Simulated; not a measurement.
The system is B5W2.

```
CELL_PARAMETERS angstrom
1.50550 0.86920 6.83713
-1.50550 0.86920 6.83713
0.00000 -1.73840 6.83713
ATOMIC_POSITIONS crystal
W 0.92500 0.92500 0.92500
W 0.07500 0.07500 0.07500
B 0.50000 0.50000 0.50000
B 0.66700 0.66700 0.66700
B 0.33300 0.33300 0.33300
B 0.81400 0.81400 0.81400
B 0.18600 0.18600 0.18600
```

The cell isn't the ideal one: strained by -2 %.

- Program: an electronic-structure code
- Task: relaxation of the atoms
- Functional: PBE
- Potentials or basis: built-in PAW
- Cutoff: 420 eV (not typed: the program's choice for these potentials)
- k mesh: 7 × 7 × 7
- Occupations: fermi-dirac, width 0.05 eV
- Spin: no spin polarisation

At the start: volume 7.67 Å³/atom.

Problem. Where does the relaxation end?

Solution. Over 5 steps the energy falls by 4.0 meV/atom; space group R-3m (No. 166, to 0.05 Å).

Step by step:
| step | energy change (eV) | largest force (eV/Å) |
| --- | --- | --- |
| 1 | 0.0000 | 0.4718 |
| 2 | -0.0225 | 0.2391 |
| 3 | -0.0282 | 0.0115 |
| 4 | -0.0282 | 0.0115 |
| 5 | -0.0282 | 0.0020 |

Final structure:
```
CELL_PARAMETERS angstrom
1.50550 0.86920 6.83713
-1.50550 0.86920 6.83713
0.00000 -1.73840 6.83713
ATOMIC_POSITIONS crystal
W 0.92403 0.92403 0.92403
W 0.07597 0.07597 0.07597
B 0.50000 0.50000 0.50000
B 0.66875 0.66875 0.66875
B 0.33125 0.33125 0.33125
B 0.81450 0.81450 0.81450
B 0.18550 0.18550 0.18550
```

Caveat: the thresholds are loose for stress.

The PBE relaxation behind this (7 atoms in its input) took 5.3 s on 4 threads of Intel Xeon Platinum 8259CL (Skylake/Cascade Lake), with a peak memory of 0.47 GiB. The command was `dft run input.yaml --threads 4 --pin off --max-ram 11264MiB --backend cpu --events-out ev --progress --plain --runs-dir out`. The host was shared with other jobs. The program was a development build.
